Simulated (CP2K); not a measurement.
Input of a CP2K 2026.2 run:

File rh_bands.inp:

```
&GLOBAL
  PROJECT rh_bands
  RUN_TYPE ENERGY_FORCE
  PRINT_LEVEL LOW
&END GLOBAL
&FORCE_EVAL
  METHOD QS
  STRESS_TENSOR ANALYTICAL
  &DFT
    BASIS_SET_FILE_NAME BASIS_MOLOPT
    POTENTIAL_FILE_NAME GTH_POTENTIALS
    &MGRID
      CUTOFF 500
      REL_CUTOFF 60
      NGRIDS 4
    &END MGRID
    &QS
      METHOD GPW
      EPS_DEFAULT 1.0E-10
    &END QS
    &KPOINTS
      SCHEME MONKHORST-PACK 12 12 12
      GAMMA_CENTERED T
      SYMMETRY T
      SYMMETRY_BACKEND SPGLIB
    &END KPOINTS
    &SCF
      SCF_GUESS ATOMIC
      EPS_SCF 1.0E-6
      MAX_SCF 100
      ADDED_MOS 1
      CHOLESKY OFF
      EPS_EIGVAL 1.0E-7
      &DIAGONALIZATION ON
        ALGORITHM STANDARD
      &END DIAGONALIZATION
      &MIXING ON
        METHOD BROYDEN_MIXING
        ALPHA 0.4
        BETA 1.5
        NBUFFER 8
      &END MIXING
      &SMEAR ON
        METHOD FERMI_DIRAC
        ELECTRONIC_TEMPERATURE [K] 580.226
      &END SMEAR
    &END SCF
    &XC
      &XC_FUNCTIONAL
        &GGA_X_PBE
        &END GGA_X_PBE
        &GGA_C_PBE
        &END GGA_C_PBE
      &END XC_FUNCTIONAL
    &END XC
    &PRINT
      &KPOINTS ON
      &END KPOINTS
      &MULLIKEN ON
      &END MULLIKEN
      &MO ON
        ENERGIES T
        OCCUPATION_NUMBERS T
        &EACH
          QS_SCF 0
        &END EACH
        ADD_LAST NUMERIC
      &END MO
      &LOWDIN ON
      &END LOWDIN
      &HIRSHFELD ON
        SHAPE_FUNCTION DENSITY
      &END HIRSHFELD
      &BAND_STRUCTURE
        FILE_NAME bands.bs
        ADDED_MOS 6
        &KPOINT_SET
          UNITS B_VECTOR
          NPOINTS 8
          SPECIAL_POINT GAMMA 0.00000000 0.00000000 0.00000000
          SPECIAL_POINT X 0.50000000 0.00000000 0.50000000
          SPECIAL_POINT W 0.50000000 0.25000000 0.75000000
          SPECIAL_POINT K 0.37500000 0.37500000 0.75000000
          SPECIAL_POINT GAMMA 0.00000000 0.00000000 0.00000000
          SPECIAL_POINT L 0.50000000 0.50000000 0.50000000
          SPECIAL_POINT U 0.62500000 0.25000000 0.62500000
          SPECIAL_POINT W 0.50000000 0.25000000 0.75000000
          SPECIAL_POINT L 0.50000000 0.50000000 0.50000000
          SPECIAL_POINT K 0.37500000 0.37500000 0.75000000
        &END KPOINT_SET
        &KPOINT_SET
          UNITS B_VECTOR
          NPOINTS 8
          SPECIAL_POINT U 0.62500000 0.25000000 0.62500000
          SPECIAL_POINT X 0.50000000 0.00000000 0.50000000
        &END KPOINT_SET
      &END BAND_STRUCTURE
    &END PRINT
  &END DFT
  &SUBSYS
    &CELL
      A 2.6839652093 0.0000000000 0.0000000000
      B 1.3419826047 2.3243820542 0.0000000000
      C 1.3419826047 0.7747940181 2.1914484168
      PERIODIC XYZ
    &END CELL
    &COORD
      SCALED
      Rh  0.0000000000 0.0000000000 0.0000000000
    &END COORD
    &KIND Rh
      BASIS_SET SZV-MOLOPT-SR-GTH-q17
      POTENTIAL GTH-PBE-q17
    &END KIND
    &PRINT
      &ATOMIC_COORDINATES ON
      &END ATOMIC_COORDINATES
      &CELL ON
      &END CELL
      &SYMMETRY ON
      &END SYMMETRY
    &END PRINT
  &END SUBSYS
  &PRINT
    &FORCES ON
    &END FORCES
    &STRESS_TENSOR ON
    &END STRESS_TENSOR
  &END PRINT
&END FORCE_EVAL
```

Potentials or basis: GTH_POTENTIALS Rh GTH-PBE-q17; SZV-MOLOPT-SR-GTH basis.

The run is started by

```sh
$ OMP_NUM_THREADS=1 cp2k.psmp -i rh_bands.inp -o rh_bands.out
```

(1) Predict the band gap on the k mesh.

(2) Predict the pressure.

Results:

(1) none (metal or under the smearing width).

(2) 32.4 GPa.

Caveat: a minimal basis gives rough bond lengths, pressures and levels; the pressure on the cell as given is tens of GPa; the basis of atomic orbitals isn't converged, which shifts pressures, moduli and gaps.

Run time: the PBE band structure behind this needed 21 s of wall time on one thread of Arm Neoverse V1. The host was shared, so the time is rough.
